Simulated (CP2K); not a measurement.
## AlCo in CP2K: convergence with eps eigval

Input of the first run (eps eigval 1.0E-2); the others differ in this setting and in those tied to it:

alco_converge.inp

```
&GLOBAL
  PROJECT alco_converge
  RUN_TYPE ENERGY_FORCE
  PRINT_LEVEL LOW
&END GLOBAL
&FORCE_EVAL
  METHOD QS
  STRESS_TENSOR ANALYTICAL
  &DFT
    BASIS_SET_FILE_NAME BASIS_MOLOPT
    POTENTIAL_FILE_NAME GTH_POTENTIALS
    UKS T
    MULTIPLICITY 3
    &MGRID
      CUTOFF 500
      REL_CUTOFF 60
      NGRIDS 5
    &END MGRID
    &QS
      METHOD GPW
      EPS_DEFAULT 1.0E-10
    &END QS
    &KPOINTS
      SCHEME MONKHORST-PACK 7 7 7
      GAMMA_CENTERED T
      SYMMETRY T
      SYMMETRY_BACKEND SPGLIB
    &END KPOINTS
    &SCF
      SCF_GUESS ATOMIC
      EPS_SCF 1.0E-6
      MAX_SCF 150
      ADDED_MOS 13 15
      CHOLESKY OFF
      EPS_EIGVAL 1.0E-2
      &DIAGONALIZATION ON
        ALGORITHM STANDARD
      &END DIAGONALIZATION
      &MIXING ON
        METHOD BROYDEN_MIXING
        ALPHA 0.2
        BETA 1.5
        NBUFFER 10
      &END MIXING
      &SMEAR ON
        METHOD FERMI_DIRAC
        ELECTRONIC_TEMPERATURE 580.23
      &END SMEAR
    &END SCF
    &XC
      &XC_FUNCTIONAL
        &GGA_X_PBE
        &END GGA_X_PBE
        &GGA_C_PBE
        &END GGA_C_PBE
      &END XC_FUNCTIONAL
    &END XC
    &PRINT
      &KPOINTS ON
      &END KPOINTS
      &MULLIKEN ON
      &END MULLIKEN
      &MO ON
        ENERGIES T
        OCCUPATION_NUMBERS T
        &EACH
          QS_SCF 0
        &END EACH
        ADD_LAST NUMERIC
      &END MO
    &END PRINT
  &END DFT
  &SUBSYS
    &CELL
      A 2.8194032100 0.0000000000 0.0000000000
      B 0.0000000000 2.8194032100 0.0000000000
      C 0.0000000000 0.0000000000 2.8194032100
      PERIODIC XYZ
    &END CELL
    &COORD
      Co  1.4097016050 1.4097016050 1.4097016050
      Al  0.0000000000 0.0000000000 0.0000000000
    &END COORD
    &KIND Co
      BASIS_SET DZVP-MOLOPT-SR-GTH-q17
      POTENTIAL GTH-PBE-q17
      MAGNETIZATION 2.0
    &END KIND
    &KIND Al
      BASIS_SET DZVP-MOLOPT-SR-GTH-q3
      POTENTIAL GTH-PBE-q3
    &END KIND
    &PRINT
      &ATOMIC_COORDINATES ON
      &END ATOMIC_COORDINATES
      &CELL ON
      &END CELL
    &END PRINT
  &END SUBSYS
  &PRINT
    &FORCES ON
    &END FORCES
    &STRESS_TENSOR ON
    &END STRESS_TENSOR
  &END PRINT
&END FORCE_EVAL
```

Potentials or basis: GTH_POTENTIALS Co GTH-PBE-q17, Al GTH-PBE-q3; DZVP-MOLOPT-SR-GTH basis.

The run is started by

```bash
$ OMP_NUM_THREADS=1 cp2k.psmp -i alco_converge.inp -o alco_converge.out
```

The cell is a database's computed one.

Hardware: 1 thread of Intel(R) Xeon(R) Processor @ 2.70GHz (shared host).

```
eps eigval  energy less the tightest run, at zero smearing (meV/atom)  pressure (GPa)  SCF cycles  CPU time (s)  peak memory (GiB)
    1.0E-2                                                      76.54            2.67          27           230               0.35
    1.0E-3                                                      36.05            4.17          27           200               0.35
    1.0E-4                                                       0.00            4.60          32           210               0.35
    1.0E-5                                                       0.00            4.60          32           190               0.35
    1.0E-6                                                       0.00            4.60          32           230               0.35
    1.0E-8                                                       0.00            4.60          32           220               0.35
```

Against the tightest run, the energy stays within 1 meV/atom from 1.0E-4 on; the pressure stays within 0.1 GPa from 1.0E-4 on. The tightest run that finished is the yardstick and may itself not be fully converged.

Caveat, for the tightest run too: the starting moments collapsed, and a magnetic state may lie lower; the basis of atomic orbitals isn't converged, which shifts pressures, moduli and gaps.
